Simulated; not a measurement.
## ScAl: strain energy, fitted

ScAl, Pm-3m, a = 3.344 Å. The structure is a Materials Project entry; whether it is the stable form wasn't checked. The program: PBEsol, PAW, 420 eV, Γ-centred 16×16×16 mesh on 2 atoms, Gaussian smearing 0.10 eV; no spin polarisation. Series: uniaxial strain along c, with a, b and atoms relaxed; x is the strain in per cent. y is the free energy over the unstrained cell, V0 = 18.704 Å³/atom.

| x (%) | y (meV/atom) |
| --- | --- |
| -6.0 | 10.59 |
| -4.0 | 4.35 |
| -2.0 | 1.02 |
| 0.0 | 0.00 |
| 2.0 | ? |
| 4.0 | 2.58 |
| 6.0 | 4.86 |

Q: Fit y = c2 x² + c3 x³ to the other rows, turn c2 into a modulus, and predict the missing energy.

A: Least squares on the rows shown. y = 0.2150 x² − 0.01331 x³. In eV per unit strain² c2 is 2.150; this is Young's modulus along the axis (E = ½ Y V0 ε²): 2 × 2.150 × 160.2 / (18.704) = 37 GPa. At x = 2.0 the fit asked for gives 0.75 meV/atom. The run gave 0.80 meV/atom, so the fit is 0.05 meV/atom too low, within twice the rms miss on the fitted rows (0.04 meV/atom).

Wall times with 2 atoms in the input, where recorded: PBEsol single point, 3 s on one thread of Intel Xeon Platinum 8375C (Ice Lake); PBEsol cell relaxation (6 runs), 32 to 55 s each on one thread of Arm Neoverse V2. This isn't a like-for-like benchmark. The hosts were shared, and the program was a development build.
